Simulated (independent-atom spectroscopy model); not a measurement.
Microprobe k-ratios of RbDyO₂

Material: RbDyO₂, density 6.855 g/cm³ (from a cell in the Crystallography Open Database). Simulated microprobe data: single-scattering Monte Carlo (8000 tracks, Dirac elastic cross sections, Joy-Luo stopping), k-ratios against notional pure-element standards, absorption on the way out, no fluorescence or Coster-Kronig feeding. H to Be give no line. Absorption of lines under 1 keV comes from tables that are poor there, so their k-ratios are uncertain by tens of per cent; lines near an edge of the matrix are ill-defined too.

Beam 20 keV at normal incidence, take-off angle 40°.

```
 line  mass share (%)  k-ratio  k / mass fraction  escaping fraction  mean depth (nm)
Rb Lα            30.5    0.153               0.50               0.34              420
Dy Lα            58.0    0.529               0.91               0.94              330
 O Kα            11.4   0.0354               0.31               0.12              460
```

Run: 0.99 s of CPU time on 1 thread of Intel(R) Xeon(R) Processor @ 2.60GHz (shared host), peak memory 0.87 GiB. The time includes the standards where they had not yet been cached.
